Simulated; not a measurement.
AgAu:

```xyz
2
Lattice="2.9352 0.0000 0.0000 -1.4676 2.5419 0.0000 0.0000 0.0000 4.6969" Properties=species:S:1:pos:R:3 pbc="T T T"
Au    1.4676    0.8473    0.0000
Ag    0.0000    0.0000    2.3485
```

The cell comes from a database or a generator and needn't be the stable form of this composition.

* Program: an electronic-structure code
* Task: relaxation of cell and atoms
* Functional: PBEsol
* Potentials or basis: all-electron LAPW, scalar-relativistic
* Basis error allowed: 0.001 eV/atom
* k mesh: 10 × 10 × 6
* Occupations: fermi-dirac, width 0.05 eV
* Spin: no spin polarisation

At the start: volume 17.52 Å³/atom.

**Question.** Where does the relaxation end?

**Answer.** Over 6 steps the energy falls by 12.4 meV/atom and the volume is 16.85 Å³/atom (-3.8 %); space group P-6m2 (No. 187, to 0.05 Å).

Step by step:
| step | energy change (eV) | largest force (eV/Å) | volume (Å³) |
| --- | --- | --- | --- |
| 1 | 0.0000 | 0.0000 | 35.04 |
| 2 | -0.0238 | 0.0000 | 33.88 |
| 3 | -0.0247 | 0.0000 | 33.64 |
| 4 | -0.0248 | 0.0000 | 33.68 |
| 5 | -0.0248 | 0.0000 | 33.70 |
| 6 | -0.0248 | 0.0000 | 33.70 |

Final structure:
```cif
data_structure
_symmetry_space_group_name_H-M 'P 1'
_symmetry_Int_Tables_number 1
_cell_length_a 2.8774
_cell_length_b 2.8774
_cell_length_c 4.6995
_cell_angle_alpha 90.000
_cell_angle_beta 90.000
_cell_angle_gamma 120.000
_cell_volume 33.70
loop_
_atom_site_label
_atom_site_type_symbol
_atom_site_fract_x
_atom_site_fract_y
_atom_site_fract_z
_atom_site_occupancy
Au1 Au 0.66667 0.33333 0.00000 1
Ag1 Ag 0.00000 0.00000 0.50000 1
```

The PBEsol cell relaxation behind this (2 atoms in its input) took 8.9 min on one thread of Intel Xeon at 2.5 GHz (Skylake/Cascade Lake), with a peak memory of 0.46 GiB. The command was `dft run input.yaml --threads 1 --pin off --max-ram 3072MiB --backend cpu --events-out ev --progress --plain --runs-dir out`. The host was shared with other jobs. The program was a development build.
